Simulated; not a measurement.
# NbAl3: the effect of functional

NbAl3:

```
CELL_PARAMETERS angstrom
-1.91698 1.91698 4.29245
1.91698 -1.91698 4.29245
1.91698 1.91698 -4.29245
ATOMIC_POSITIONS crystal
Nb 0.00000 0.00000 0.00000
Al 0.25000 0.75000 0.50000
Al 0.75000 0.25000 0.50000
Al 0.50000 0.50000 0.00000
```

The cell comes from a database or a generator and needn't be the stable form of this composition.

Alike in all runs:

* Program: an electronic-structure code
* Task: band structure
* Potentials or basis: all-electron LAPW, scalar-relativistic
* Cutoff: 190 eV (chosen from the basis error)
* Basis error allowed: 0.002 eV/atom
* k mesh: 10 × 10 × 10
* Occupations: fermi-dirac, width 0.05 eV
* Spin: no spin polarisation

Problem. One run gave: pressure -0.1 GPa. Which functional did it use?
A. r2SCAN
B. LDA
C. PBEsol

Solution. A.

```tsv
functional	pressure (GPa)
PBEsol	-1.0
LDA	-4.0
r2SCAN	-0.1
```

Wall times with 4 atoms in the input: LDA band structure, 26 s; PBEsol band structure, 27 s; r2SCAN band structure, 29 s. They ran on 2 threads of Arm Neoverse V1. The times give a sense of scale, and aren't a controlled comparison. The hosts were shared, and the program was a development build.
